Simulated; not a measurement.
The system is TiAu.

```
Au Ti
1.0
     3.25400    0.00000    0.00000
     0.00000    3.25400    0.00000
     0.00000    0.00000    3.25400
Au Ti
1 1
Direct
  0.00000 0.00000 0.00000
  0.50000 0.50000 0.50000
```

Measurements of this composition are mostly on another form, of space group No. 51.

| Item | Value |
| --- | --- |
| Program | unnamed code |
| Task | relaxation of cell and atoms |
| Functional | HSEsol |
| Potentials or basis | built-in PAW |
| Cutoff | 420 eV (not typed: the program's choice for these potentials) |
| k mesh | 4 × 4 × 4 |
| Occupations | fermi-dirac, width 0.05 eV |
| Spin | no spin polarisation |

At the start: volume 17.23 Å³/atom.

Task: Where does the relaxation end?

Result: It ends after 4 steps and the volume is 16.55 Å³/atom (-3.9 %); space group Pm-3m (No. 221, to 0.05 Å).

The path:
| step | energy change (eV) | largest force (eV/Å) | volume (Å³) |
| --- | --- | --- | --- |
| 1 | 0.0000 | 0.0000 | 34.46 |
| 2 | -0.0271 | 0.0000 | 33.28 |
| 3 | -0.0277 | 0.0000 | 33.11 |
| 4 | -0.0268 | 0.0000 | 33.11 |

Final structure:
```cif
data_structure
_symmetry_space_group_name_H-M 'P 1'
_symmetry_Int_Tables_number 1
_cell_length_a 3.2111
_cell_length_b 3.2111
_cell_length_c 3.2111
_cell_angle_alpha 90.000
_cell_angle_beta 90.000
_cell_angle_gamma 90.000
_cell_volume 33.11
loop_
_atom_site_label
_atom_site_type_symbol
_atom_site_fract_x
_atom_site_fract_y
_atom_site_fract_z
_atom_site_occupancy
Au1 Au 0.00000 0.00000 0.00000 1
Ti1 Ti 0.50000 0.50000 0.50000 1
```

Caveat: the k mesh is coarse (spacing up to 0.48 Å⁻¹), so the values aren't converged, least of all with exact exchange; the plane-wave basis is chosen anew once the cell has moved, so the energies of steps on either side of that aren't comparable; the PAW data sets come from PBE, with cores solved anew for the run's functional, which leaves a small shift of forces and pressure.

Timing: a run of the HSEsol cell relaxation behind this (2 atoms in its input) took 39 s on 2 threads of Arm Neoverse V1, with a peak memory of 0.67 GiB. Launch command: `dft run input.yaml --threads 2 --pin off --max-ram 5632MiB --backend cpu --events-out ev --progress --plain --runs-dir out`. The host was shared, and the program was a development build.
